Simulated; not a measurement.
Smearing, entropy and the zero-width energy in Ti$_{5}$Al$_{2}$C$_{3}$

Method: DFT PBE, scalar-relativistic, plane waves, PAW.

```
Ti Al C
1.0
     1.53657    0.88714   16.20627
    -1.53657    0.88714   16.20627
     0.00000   -1.77428   16.20627
Ti Al C
5 2 3
Direct
  0.50000 0.50000 0.50000
  0.78481 0.78481 0.78481
  0.69015 0.69015 0.69015
  0.30985 0.30985 0.30985
  0.21519 0.21519 0.21519
  0.59610 0.59610 0.59610
  0.40390 0.40390 0.40390
  0.86002 0.86002 0.86002
  0.13998 0.13998 0.13998
  0.00000 0.00000 0.00000
```

```
plane-wave cutoff : 420 eV
Γ-centred k-mesh  : 12×12×12
spin treatment    : unpolarised
```

The same metal under several smearings of width σ, on one mesh. F is the free energy, TS the smearing's entropy term for the cell of 10 atoms, and E = F + TS. Gaussian occupations are ½ erfc[(ε − μ)/σ], and N counts both spins.

```
       rule  σ (eV) F − F(narrowest) (meV/atom) TS (meV/cell)
Fermi–Dirac    0.05                       -1.719         31.150
Fermi–Dirac     0.3                      -59.326       1303.362
Fermi–Dirac     0.5                     -184.883       4152.218
   Gaussian    0.02                        0.000          1.396
   Gaussian    0.05                       -0.298          6.250
   Gaussian     0.1                       -1.112         20.043
   Gaussian     0.3                       -8.297        157.879
```

**Question.** For a density of states N (both spins) that is flat over the smeared range, TS = Nσ²/2 (Gaussian) and (π²/3)Nσ² (Fermi–Dirac). What N does each run give?

**Answer.**
| rule | σ (eV) | N (states/eV a cell) |
| --- | --- | --- |
| Fermi–Dirac | 0.05 | 3.79 |
| Fermi–Dirac | 0.3 | 4.40 |
| Fermi–Dirac | 0.5 | 5.05 |
| Gaussian | 0.02 | 6.98 |
| Gaussian | 0.05 | 5.00 |
| Gaussian | 0.1 | 4.01 |
| Gaussian | 0.3 | 3.51 |

Equal entropy needs σ_Gauss = π√(2/3) σ_FD = 2.57 σ_FD, so a Fermi–Dirac width acts like a Gaussian one 2.57 times as large. At moderate widths N lies between 3.51 and 5.00. The drift shows structure in the density of states within the smeared window (a rise with width points to a dip at the Fermi level, a fall to a peak or a steep flank), or a mesh too coarse for the narrower widths. At the narrowest widths only the few mesh levels within σ of μ count, so N can scatter there.

**Question.** To second order F = E0 − TS/2 and E = E0 + TS/2. How well does E0 = (E + F)/2 undo the smearing?

**Answer.**
```csv
rule,σ (eV),F − E0(narrowest) (meV/atom),(E + F)/2 − E0(narrowest) (meV/atom)
Fermi–Dirac,0.05,-1.79,-0.23
Fermi–Dirac,0.3,-59.40,5.77
Fermi–Dirac,0.5,-184.95,22.66
Gaussian,0.02,-0.07,0.00
Gaussian,0.05,-0.37,-0.06
Gaussian,0.1,-1.18,-0.18
Gaussian,0.3,-8.37,-0.47
```

At Gaussian 0.3 eV the free energy is off by -8.37 meV/atom and the mean by -0.47. What remains is of order σ⁴ plus the mesh error of the narrowest run, which is no exact reference. Forces and stress are derivatives of F, not of E0, so they keep the σ² error.

6 further runs of this set aren't shown, and 1 didn't finish or converge.

Placed on a common scale of effective width, the two smearing rules tell one story: the apparent density of states falls from the narrowest Gaussian run to 3.51 states/eV a cell at Gaussian 0.3 eV, then rises to 5.05 at the broadest Fermi–Dirac width. The rise suggests that the Fermi level lies in a broad valley. This would fit a layered titanium carbide–aluminide, where Ti 3d–C 2p bonding states lie deeper, Ti–Al bonding states lie nearer the Fermi level, and largely Ti 3d states carry the metallic conduction.

The extrapolation errors agree with this picture. A density of states that grows away from the Fermi level makes the entropy increase faster than quadratically, so the mean of E and F overshoots, by 5.77 and then 22.66 meV/atom. That error grows more slowly than the fourth power of the width, so terms beyond the leading correction already matter there. The orbital character of the valley remains an inference, as no projected density of states is given.

Cost: 7 timed runs behind this (PBE single point; inputs of 10 atoms) took 37 to 98 s of wall time each (median 43 s), on 2 threads of Arm Neoverse N1 or Intel Xeon at 2.7 GHz. Launch command: `dft run input.yaml --threads 2 --pin off --max-ram 5120MiB --backend cpu --events-out ev --progress --plain --runs-dir out`. The hosts were shared, so the times are rough. The program was a development build.
